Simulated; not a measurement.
LuAs: one input, then a changed one

Structure from Materials Project entry mp-2017 (possibly hypothetical), not relaxed further.

First run: DFT, r2SCAN, PAW with the program's default frozen-core files, scalar-relativistic.

Command: `dft run input.yaml --threads 1 --pin off --max-ram 2048MiB --backend cpu --events-out ev --progress --plain --runs-dir out` The run took 21 s on 1 thread of Arm Neoverse V2, on a shared host, peak memory 0.52 GiB.

```yaml
crystal:
  lattice:
    - [0.0, 2.838190747, 2.838190747]
    - [2.838190747, 0.0, 2.838190747]
    - [2.838190747, 2.838190747, 0.0]
  atoms:
    - { symbol: Lu, position: [0.5, 0.5, 0.5] }
    - { symbol: As, position: [0.0, 0.0, 0.0] }
kpoints:
  mp_grid: { grid: [10, 10, 10] }
  band_path:
    path:
      - [0.0, 0.0, 0.0]
      - [0.5, 0.0, 0.5]
      - [0.625, 0.25, 0.625]
      - [0.375, 0.375, 0.75]
      - [0.0, 0.0, 0.0]
      - [0.5, 0.5, 0.5]
      - [0.5, 0.25, 0.75]
      - [0.5, 0.0, 0.5]
    npoints: 14
scf:
  occupations: { method: fermi_dirac, width: 0.08 }
hamiltonian:
  xc: r2scan
  pseudopotentials: { kind: paw }
output:
  forces: true
  stress: true
  eigenvalues: true
  efg: { contact_densities: true }
  populations: true
  bader: true
  dos: { projected: true, de: 0.2, e_range: [-14, 8] }
  write_density: true
  write_potential: true
  elf: true
  volumetric_format: npy
```

Result: converged; pressure 0.00 GPa; no gap on the k mesh; 7 SCF iterations.

No spin–orbit coupling, which matters for the heavy atoms here.

A second input differs as follows:

```diff
@@ -22,4 +22,5 @@
 scf:
   occupations: { method: fermi_dirac, width: 0.08 }
+  max_iter: 60
 hamiltonian:
   xc: r2scan
@@ -31,9 +32,6 @@
   efg: { contact_densities: true }
   populations: true
-  bader: true
-  dos: { projected: true, de: 0.2, e_range: [-14, 8] }
-  write_density: true
-  write_potential: true
-  elf: true
-  volumetric_format: npy
+magnetization:
+  spin_polarized: true
+  initial_magnetization: 15
```

Problem. Does the change harm the result?

Solution. Not here: the run converged; energy at zero smearing 0.0 meV/atom from the first run; pressure 0.00 GPa; moment 0.00 μB; 23 SCF iterations, so the odd setting did no harm in this case.
